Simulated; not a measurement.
# Trial inputs on TiS

The reference input for the program (plane-wave DFT with PAW):

```yaml
crystal:
  lattice:
    - [3.2671707815, 0.0, 0.0]
    - [-1.6335853908, 2.8294528953, 0.0]
    - [0.0, 0.0, 3.21706211]
  atoms:
    - { symbol: Ti, position: [0.66666667, 0.33333333, 0.0], spin: 1.0 }
    - { symbol: S, position: [0.0, 0.0, 0.5] }
basis:
  ecutwfc: 420
kpoints:
  mp_grid: { grid: [6, 6, 4] }
hamiltonian:
  xc: pbe
scf:
  occupations: { method: gaussian, width: 0.1 }
  lower_state_search: "off"
output:
  forces: true
  stress: true
  eigenvalues: true
  populations: true
magnetization:
  spin_polarized: true
```

Command:

```bash
dft run input.yaml --threads 1 --pin off --max-ram 1331MiB --backend cpu --events-out ev --progress --plain --runs-dir out
```

The run converges in 15 SCF iterations on 21 irreducible k-points: pressure 0.25 GPa, no gap, cell moment 0.00 μB. It warns that the starting moments were lost.

The inputs are trials, many of them unsound on purpose. Their numbers show the effect of the settings and aren't properties of the material. Each trial's input is given as a difference from the reference's; energies are extrapolated to zero smearing where there is one, and pressure is positive in compression. Charged cells sit in a uniform background, and their pressures hang on that convention.

Problem. Trial 1:

```diff
 crystal:
   atoms:
-    - { symbol: Ti, position: [0.66666667, 0.33333333, 0.0], spin: 1.0 }
+    - { symbol: Ti, position: [0.6666666667, 0.3333333333, 0.0] }
 hamiltonian:
-  xc: pbe
+  xc: lda
 scf:
-  lower_state_search: "off"
+  convergence: { dr2_threshold: "1e-4 eV" }
 output:
-  populations: true
-magnetization:
-  spin_polarized: true
```

What does the program give?

Solution. The run converges in 6 SCF iterations on 21 irreducible k-points: pressure -9.13 GPa, no gap. It warns that the SCF threshold is loose for the forces; that the SCF threshold is loose for the stress.

Problem. Trial 2:

```diff
 crystal:
   atoms:
-    - { symbol: Ti, position: [0.66666667, 0.33333333, 0.0], spin: 1.0 }
+    - { symbol: Ti, position: [0.6666666667, 0.3333333333, 0.0] }
 scf:
-  occupations: { method: gaussian, width: 0.1 }
-  lower_state_search: "off"
+  occupations: { method: none }
+  max_iter: 90
 output:
-  populations: true
-magnetization:
-  spin_polarized: true
```

How does this run end?

Solution. The program refuses the input:

```text
Error: YAML parse error: error: line 16 column 26: unknown occupation method `none` (expected fermi_dirac | gaussian | methfessel_paxton | cold | fixed | tetrahedron | tetrahedron_uncorrected | explicit)
```

Problem. Trial 3 (volume scaled):

```diff
 crystal:
   lattice:
-    - [3.2671707815, 0.0, 0.0]
-    - [-1.6335853908, 2.8294528953, 0.0]
-    - [0.0, 0.0, 3.21706211]
+    - [3.35207007, 0.0, 0.0]
+    - [-1.676035035, 2.9029778359, 0.0]
+    - [0.0, 0.0, 3.3006592962]
   atoms:
-    - { symbol: Ti, position: [0.66666667, 0.33333333, 0.0], spin: 1.0 }
+    - { symbol: Ti, position: [0.6666666667, 0.3333333333, 0.0] }
 basis:
-  ecutwfc: 420
+  ecutwfc: "29 Ry"
 hamiltonian:
-  xc: pbe
+  xc: rpbe
 scf:
-  lower_state_search: "off"
 output:
-  populations: true
-magnetization:
-  spin_polarized: true
```

What does the program give?

Solution. The run converges in 6 SCF iterations on 21 irreducible k-points: pressure -6.02 GPa, no gap. It warns that the cutoff lies under the recommended one, 420 eV for these potentials.

Problem. Trial 4:

```diff
 crystal:
   atoms:
-    - { symbol: Ti, position: [0.66666667, 0.33333333, 0.0], spin: 1.0 }
+    - { symbol: Ti, position: [0.6666666667, 0.3333333333, 0.0] }
 scf:
-  lower_state_search: "off"
+  n_extra_bands: 3
+  max_iter: 88
 output:
-  populations: true
+relaxation: {}
-magnetization:
-  spin_polarized: true
```

What happens?

Solution. The program refuses the input:

```text
Error: YAML parse error: error: line 23 column 1: unknown field `relaxation`, expected one of crystal, accuracy, basis, kpoints, hamiltonian, magnetization, projection, total_charge, correlation, batch, efield, external_charges, scf, relax, neb, saddle, md, ramp, phonons, dielectric, real_time …
```

Next try, without the unknown key:

```diff
-relaxation: {}
```

The run converges in 6 SCF iterations on 21 irreducible k-points: the reference's energy to 0.01 meV per atom, pressure 0.25 GPa, no gap.

Problem. Trial 5:

```diff
 crystal:
   atoms:
-    - { symbol: Ti, position: [0.66666667, 0.33333333, 0.0], spin: 1.0 }
+    - { symbol: Ti, position: [0.6666666667, 0.3333333333, 0.0] }
 basis:
+  ecutrho_ratio: 3
 scf:
-  lower_state_search: "off"
 output:
-  populations: true
-magnetization:
-  spin_polarized: true
```

What does the program give?

Solution. The run converges in 6 SCF iterations on 21 irreducible k-points: the reference's energy to 0.01 meV per atom, pressure 0.25 GPa, no gap. It warns that the density cutoff lies under the recommended one.

Problem. Trial 6 (volume scaled):

```diff
 crystal:
   lattice:
-    - [3.2671707815, 0.0, 0.0]
-    - [-1.6335853908, 2.8294528953, 0.0]
-    - [0.0, 0.0, 3.21706211]
+    - [2.9578295149, 0.0, 0.0]
+    - [-1.4789147575, 2.5615555, 0.0]
+    - [0.0, 0.0, 2.9124652173]
   atoms:
-    - { symbol: Ti, position: [0.66666667, 0.33333333, 0.0], spin: 1.0 }
+    - { symbol: Ti, position: [0.6666666667, 0.3333333333, 0.0] }
+total_charge: -1
 basis:
+  ecutrho_ratio: 2
 kpoints:
-  mp_grid: { grid: [6, 6, 4] }
+  mp_grid: { grid: [3, 3, 2] }
+  band_path: { path: [[0, 0, 0], [0.5, 0, 0], [0.5, 0.5, 0.5]], npoints: 4 }
 hamiltonian:
-  xc: pbe
+  xc: pbesol
 scf:
-  lower_state_search: "off"
+  lower_state_search: standard
+  max_iter: 100
 output:
-  populations: true
-magnetization:
-  spin_polarized: true
```

How does this run end?

Solution. The run converges in 7 SCF iterations on 6 irreducible k-points: pressure 22.98 GPa (with the neutralising background of the charged cell), no gap. It warns that the density cutoff lies under the recommended one.

Problem. Trial 7:

```diff
 crystal:
   atoms:
-    - { symbol: Ti, position: [0.66666667, 0.33333333, 0.0], spin: 1.0 }
+    - { symbol: Ti, position: [0.6666666667, 0.3333333333, 0.0] }
 basis:
-  ecutwfc: 420
+  ecutwfc: "27 Ry"
 kpoints:
-  mp_grid: { grid: [6, 6, 4] }
+  mp_grid: { kspacing: 0.93 }
 hamiltonian:
+  dispersion: d4
 scf:
-  occupations: { method: gaussian, width: 0.1 }
-  lower_state_search: "off"
+  occupations: { method: gaussian, width: 0.078 }
+  n_extra_bands: 12
+  mixing: { beta: 0.66, ndim: 3, preconditioner: kerker_dos }
+  max_iter: 91
-magnetization:
-  spin_polarized: true
```

What does the program give?

Solution. The run converges in 8 SCF iterations on 6 irreducible k-points: pressure -3.58 GPa, no gap. It warns that the cutoff lies under the recommended one, 420 eV for these potentials.

Problem. Trial 8:

```diff
 crystal:
   atoms:
-    - { symbol: Ti, position: [0.66666667, 0.33333333, 0.0], spin: 1.0 }
+    - { symbol: Ti, position: [0.6666666667, 0.3333333333, 0.0] }
+total_charge: 0.25
 basis:
-  ecutwfc: 420
+  ecutwfc: "0.4 keV"
+  ecutrho_ratio: 6
 hamiltonian:
-  xc: pbe
+  xc: pw92
 scf:
-  lower_state_search: "off"
+  max_iter: 65
 output:
-  populations: true
 magnetization:
+  initial_magnetization: 22
```

How does this run end?

Solution. The program refuses the input:

```text
Error: YAML parse error: error: line 11 column 12: unknown unit factor `keV`
```

Problem. Trial 9:

```diff
 crystal:
   atoms:
-    - { symbol: Ti, position: [0.66666667, 0.33333333, 0.0], spin: 1.0 }
+    - { symbol: Ti, position: [0.6666666667, 0.3333333333, 0.0] }
 scf:
-  lower_state_search: "off"
+  n_extra_bands: 0
+  convergence: { dr2_threshold: "1e-12 eV" }
+  max_iter: 69
 output:
-  populations: true
-magnetization:
-  spin_polarized: true
```

What happens?

Solution. The program refuses the input:

```text
Error: inconsistent input (scf.n_extra_bands, scf.occupations.method): n_bands = 9 leaves no empty band above the 9 bands per channel that the deck's 18 electrons occupy, and the occupations search for the Fermi level (a smearing at a finite width, or tetrahedra): a level found among occupied bands alone can fill a metal as an insulator …
```

Next try, with these keys changed back:

```diff
 scf:
-  n_extra_bands: 0
```

The run converges in 8 SCF iterations on 21 irreducible k-points: the reference's energy to 0.01 meV per atom, pressure 0.25 GPa, no gap.

Problem. Trial 10:

```diff
 crystal:
   atoms:
-    - { symbol: Ti, position: [0.66666667, 0.33333333, 0.0], spin: 1.0 }
+    - { symbol: Ti, position: [0.6666666667, 0.3333333333, 0.0] }
 basis:
-  ecutwfc: 420
+  ecutwfc: 500
 kpoints:
-  mp_grid: { grid: [6, 6, 4] }
+  mp_grid: { kspacing: 0.69 }
 hamiltonian:
-  xc: pbe
+  xc: r2scan
+  dispersion: d3bjatm
 scf:
-  lower_state_search: "off"
 output:
-  populations: true
-magnetization:
-  spin_polarized: true
```

How does this run end?

Solution. The run converges in 7 SCF iterations on 8 irreducible k-points: pressure -1.61 GPa, no gap.